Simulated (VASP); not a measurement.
Crystal: SiO2.

```
Si O
1.0
     4.91497    0.00000    0.00000
    -2.45748    4.25649    0.00000
     0.00000    0.00000    5.43130
Si O
3 6
Direct
  0.53109 0.53109 0.00000
  0.00000 0.46891 0.66667
  0.46891 0.00000 0.33333
  0.26922 0.41339 0.78489
  0.58661 0.85583 0.11822
  0.14417 0.73078 0.45156
  0.41339 0.26922 0.21511
  0.73078 0.14417 0.54844
  0.85583 0.58661 0.88178
```

The cell comes from a database or a generator and needn't be the stable form of this composition.

* Program: VASP 6.6.1
* Task: relaxation of cell and atoms
* Functional: PBE
* Potentials or basis: VASP PAW PBE potentials, release 64 (Si, O)
* Cutoff: 600 eV
* k mesh: 6 × 6 × 4
* Occupations: gaussian, width 0.1 eV
* Spin: no spin polarisation

At the start: pressure 5.4 GPa; volume 12.63 Å³/atom.

**Question.** How do energy, volume and symmetry change on relaxing?

**Answer.** Over 19 steps the energy falls by 7.3 meV/atom and the volume is 13.27 Å³/atom (+5.1 %); space group P3_121 (No. 152, to 0.05 Å).

Step by step:
| step | energy change (eV) | largest force (eV/Å) | pressure (GPa) | volume (Å³) |
| --- | --- | --- | --- | --- |
| 1 | 0.0000 | 0.2758 | 5.40 | 113.63 |
| 2 | 0.0506 | 0.4858 | -6.60 | 120.77 |
| 3 | -0.0518 | 0.0594 | 0.01 | 116.53 |
| 4 | -0.0518 | 0.0541 | 0.15 | 116.47 |
| 5 | -0.0528 | 0.0517 | 0.13 | 116.61 |
| 6 | -0.0550 | 0.0625 | 0.08 | 117.02 |
| 7 | -0.0565 | 0.1169 | -0.04 | 117.86 |
| 8 | -0.0570 | 0.0886 | -0.05 | 117.94 |
| 9 | -0.0574 | 0.0662 | -0.06 | 118.05 |
| 10 | -0.0575 | 0.0918 | -0.05 | 118.11 |
| 11 | -0.0579 | 0.0836 | -0.05 | 118.14 |
| 12 | -0.0591 | 0.0588 | -0.05 | 118.23 |
| 13 | -0.0611 | 0.0447 | -0.05 | 118.41 |
| 14 | -0.0627 | 0.0912 | -0.02 | 118.78 |
| 15 | -0.0634 | 0.0860 | 0.07 | 118.88 |
| 16 | -0.0634 | 0.0891 | 0.07 | 118.88 |
| 17 | -0.0642 | 0.0728 | 0.09 | 118.98 |
| 18 | -0.0650 | 0.0470 | 0.13 | 119.14 |
| 19 | -0.0656 | 0.0232 | 0.22 | 119.45 |

Final structure:
```
CELL_PARAMETERS angstrom
5.00672 0.00000 0.00000
-2.50336 4.33595 0.00000
0.00000 0.00000 5.50232
ATOMIC_POSITIONS crystal
Si 0.52490 0.52490 0.00000
Si 0.00000 0.47510 0.66667
Si 0.47510 0.00000 0.33333
O 0.25773 0.41363 0.79309
O 0.58637 0.84410 0.12642
O 0.15590 0.74227 0.45975
O 0.41363 0.25773 0.20691
O 0.74227 0.15590 0.54025
O 0.84410 0.58637 0.87358
```

Run time: the PBE cell relaxation behind this (9 atoms in its input) took 10 min of wall time on one MPI rank of Intel Xeon Platinum 8488C (Sapphire Rapids). Launch command: `mpirun -np 1 vasp_std > vasp.out`. The host was shared with other jobs, which can slow a run.
